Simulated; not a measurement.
Wanted: the native input for a run.

```yaml
Task: single point
Functional: PBE
Potentials_or_basis: built-in PAW
Cutoff: "420 eV (not typed: the program's choice for these potentials)"
k_mesh: 8 × 8 × 8
Occupations: fermi-dirac, width 0.05 eV
Spin: no spin polarisation
```

The system is TbRh.

```xyz
2
Lattice="3.4170 0.0000 0.0000 0.0000 3.4170 0.0000 0.0000 0.0000 3.4170" Properties=species:S:1:pos:R:3 pbc="T T T"
Tb    1.7085    1.7085    1.7085
Rh    0.0000    0.0000    0.0000
```

One way to write it, as run:

input.yaml

```yaml
crystal:
  lattice:
    - [3.417, 0.0, 0.0]
    - [0.0, 3.417, 0.0]
    - [0.0, 0.0, 3.417]
  atoms:
    - { symbol: Tb, position: [0.5, 0.5, 0.5] }
    - { symbol: Rh, position: [0.0, 0.0, 0.0] }
hamiltonian:
  xc: pbe
  pseudopotentials: { kind: paw }
kpoints:
  mp_grid: { grid: [8, 8, 8] }
scf:
  occupations: { method: fermi_dirac, width: 0.05 }
output:
  forces: true
  stress: true
  eigenvalues: true
```

Potentials or basis: built-in PAW.

Command:

```sh
$ dft run input.yaml --threads 2 --pin off --max-ram 5632MiB --backend cpu --events-out ev --progress --plain --runs-dir out
```

Results of the run:

The pressure is -1.5 GPa and the band gap on the k mesh is none (metal or under the smearing width).

Caveat: without U or exact exchange the f levels are misplaced, which can close gaps and shift moments and volumes.

Wall time 1.2 s on 2 threads of Arm Neoverse V1 (shared host), peak memory 0.33 GiB.
